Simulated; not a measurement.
All numbers below come from DFT PBE, scalar-relativistic, plane waves, PAW. All cells share a 420 eV cutoff and Γ-centred k meshes spaced at most about 0.3 Å⁻¹ (about 0.25 or finer for metals, 2π included). No spin polarisation.

Each guess is relaxed in cell and atoms at zero pressure, on a coarse mesh first where it starts far from rest and then on a converged one. The steps can't lower the symmetry of the start, but it can rise. Energies are static (0 K, no zero-point motion).

This guess for SnSe₂ isn't its lowest structure:

```xyz
3
Lattice="4.5583 0.0000 0.0000 0.0000 4.5583 0.0000 0.0000 0.0000 4.6319" Properties=species:S:1:pos:R:3 pbc="T T T"
Sn    0.0000    0.0000    3.2634
Se    2.2792    0.0000    3.3096
Se    0.0000    2.2792    3.3096
```

Task: Where does the relaxation end?

Result: P4mm at 32.1 Å³/atom → P4/mmm at 57.9 Å³/atom. Conventional cell: a = 5.266 Å, c = 6.262 Å. Sn has 4 Se at 2.63 Å; Se is surrounded by 2 Sn at 2.63 Å.

```cif
data_structure
_symmetry_space_group_name_H-M 'P4/mmm'
_symmetry_Int_Tables_number 123
_cell_length_a 5.2656
_cell_length_b 5.2656
_cell_length_c 6.2622
_cell_angle_alpha 90.000
_cell_angle_beta 90.000
_cell_angle_gamma 90.000
_cell_volume 173.63
loop_
_atom_site_label
_atom_site_type_symbol
_atom_site_symmetry_multiplicity
_atom_site_Wyckoff_symbol
_atom_site_fract_x
_atom_site_fract_y
_atom_site_fract_z
_atom_site_occupancy
Sn1 Sn 1 a 0.00000 0.00000 0.00000 1
Se1 Se 2 f 0.00000 0.50000 0.00000 1
```

Task: How far does this end lie above the lowest form of SnSe₂ relaxed in the same way, and what is that form?

Result: It lies 0.70 eV/atom above the lowest of the 7 forms computed, a structure that the Crystallography Open Database (COD) lists, of the cadmium iodide type. Space group P-3m1 (No. 164), trigonal, a = 3.872 Å, c = 6.988 Å. Sn has 6 Se at 2.75 Å; Se is surrounded by 3 Sn at 2.75 Å. That form has 30.2 Å³/atom and a gap of 0.70 eV on its mesh; the guess's end has none. Counting Se atoms around Sn (those within 1.25 times the shortest such distance or 1.15 times the sum of covalent radii), the guess's end has Sn 4 and the lowest form has Sn 6.

Weakly bound directions are ill-defined at this level, which has no dispersion term (P-3m1, P4/mmm), and this can change margins and order among such cells. Kohn–Sham gaps at this level usually fall short of measured ones. The zero gap of P4/mmm may come from the functional, which often closes small gaps. Some structure types and database cells were kept out of the candidates from the start, so a known form may be missing.

The relaxation flattens the compressed, slightly puckered starting layer into an open planar net, with Sn in square coordination and Se bridging linearly. Its 2.63 Å bonds are shorter than the 2.75 Å bonds of the cadmium iodide form, as expected for lower coordination, but they don't make up for having fewer of them.

Formally, Sn(IV) has a filled d shell and an empty valence s shell, so it gains no ligand-field stabilisation from a square plane and normally favours octahedral or tetrahedral surroundings. Selenium likewise prefers bent or pyramidal bonding through its p orbitals to a straight bridge. These two mismatches probably account for most of the 0.70 eV/atom penalty, which is too large to be plausibly a matter of interlayer attraction alone.

Moving the Se atoms alternately above and below the plane would turn the squares into corner-sharing tetrahedra, but the fourfold axis forbids this. The planar net may therefore be a saddle point rather than a metastable polymorph; phonons at the zone centre would test that particular distortion.
